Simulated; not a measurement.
**How AlAs relaxes around defects on As sites**

Host: AlAs (zinc blende type, F-43m), a cell from the COD. Each run holds one defect in a supercell and relaxes the ions at the host's lattice; DFT with the program (plane waves and PAW, scalar-relativistic, PBE). Charged cells have a uniform background.

Task: Rank the defects by the mean distance from the defect's site or atom to its neighbours, shortest first (in the host it is 2.45 Å).
A. S for As, cell charge +1
B. Te for As, cell charge +1
C. Se for As, cell charge +1
D. vacancy, cell charge +2
E. O for As, cell charge +1

Result: E (2.18 Å), A (2.47 Å), C (2.54 Å), B (2.67 Å), D (2.70 Å).

The neighbours move outwards for vacancy (+2), Se for As (+1) and Te for As (+1). They move inwards for O for As (+1). The widest shell is that of vacancy (+2) (+10.1 %), the tightest that of O for As (+1) (-11.2 %).

The perfect cells hold 54 atoms, so the defects feel their images. No gap above 0.1 eV remains in the cell of vacancy (+2), so the state there may be spread over the cell or only partly filled; the count of electrons, a small gap of the host in PBE or the small cell can cause that. The atoms started on their sites, so minima off the site may be missed. Runs in which the defect rebuilt its surroundings (a neighbour moved by more than 0.75 Å, or the shell split) are left out, so the table shows the tamer cases.

Cost: 5 timed runs behind this (inputs of 53 to 54 atoms) needed 46 s to 3.8 min of wall time each (median 94 s), on 4 threads of various AMD EPYC, Arm Neoverse and Intel Xeon processors. Launch command of the longest: `dft run input.yaml --threads 4 --pin off --max-ram 10240MiB --backend cpu --events-out ev --progress --plain --runs-dir out`. The machines were shared with other jobs. The program was a development build.
